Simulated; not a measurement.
## LiAu: what symmetry allows forces and stress to be

```xyz
2
Lattice="3.0839 0.0000 0.0000 0.0000 3.0839 0.0000 0.0000 0.0000 3.0839" Properties=species:S:1:pos:R:3 pbc="T T T"
Li    0.0000    0.0000    0.0000
Au    1.5420    1.5420    1.5870
```

Method: DFT PBEsol, scalar-relativistic, plane waves, PAW.

Settings: cutoff 420 eV, Γ-centred mesh 12×12×12 on the computed 2-atom cell, Gaussian smearing of 0.10 eV; no spin polarisation.

This distorted cell has space group P4mm, with 8 operations.

Without a calculation: in which directions can each atom feel a force?

A force must be left unchanged by every operation that keeps its atom in place, so it lies in the space that those operations leave fixed. Atoms that the group maps onto each other feel forces of one size.
```csv
atom,site symmetry,operations at the site,equivalent to atom,allowed force (Cartesian)
Li1,4mm,8,1,"along (0.00, 0.00, 1.00)"
Au2,4mm,8,2,"along (0.00, 0.00, 1.00)"
```

That leaves 2 independent force components of 6, tied by 1 condition that the forces sum to zero, so 1 remains. A relaxation in this cell that keeps the symmetry moves the atoms in these directions alone.

And the stress tensor?

It must be invariant under the point group, which leaves 2 independent components: yz, xz, xy vanish; xx = yy.

Do the computed values obey this?

Yes. Forces (eV/Å):
```
Li1  0.000  0.000  0.130
Au2  0.000  0.000 -0.130
```

Stress (GPa, compression positive, xx yy zz yz xz xy): -1.65 -1.65 -1.70 0.00 0.00 0.00. The program imposes the same operations on density, forces and stress, so this confirms the analysis and is no independent test of the calculation.

Spin–orbit coupling is left out, which can shift energies with elements as heavy as these.

Run time: the PBEsol single point behind this (2 atoms in its input) took 7.4 s on one thread (processor not recorded). The program was a development build.
